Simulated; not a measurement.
Runs of the program on Ti. The structure is hexagonal, space group P6/mmm (No. 191). The conventional cell has a = 4.567 Å, b = 4.567 Å, c = 2.826 Å, α = 90.00°, β = 90.00°, γ = 120.00°. Around Ti (site symmetry -6m2) lie 11 Ti at 2.64 to 2.99 Å. Around Ti (site symmetry 6/mmm) lie 14 Ti at 2.83 to 2.99 Å. This isn't the form of Ti at room conditions, which is hcp.

```csv
task,level,potentials or basis,cutoff (eV),basis error allowed,pressure (GPa)
band structure,PBEsol,"all-electron LAPW, non-relativistic",242,0.002 eV/atom,-3.4
band structure,r2SCAN,"all-electron LAPW, scalar-relativistic",242,0.002 eV/atom,(a)
band structure,LDA,"all-electron LAPW, scalar-relativistic",241,0.002 eV/atom,-8.0
single point,PBEsol,"all-electron LAPW, scalar-relativistic",261,0.001 eV/atom,-3.7
```

Alike in all rows: no spin polarisation; cell as given; k mesh 7 × 7 × 9; smearing fermi-dirac 0.05 eV.

Q: Estimate the missing entries.

A: (a) -0.1.

Not every run made on this cell is shown here.

Wall times with 3 atoms in the input: PBEsol band structure, 8.2 s; LDA band structure, 9.6 s; r2SCAN band structure, 12 s; PBEsol single point, 16 s. They ran on 2 threads of Arm Neoverse N1 or Arm Neoverse V2. Each time covers all that its run computed. The hosts were shared, and the program was a development build.
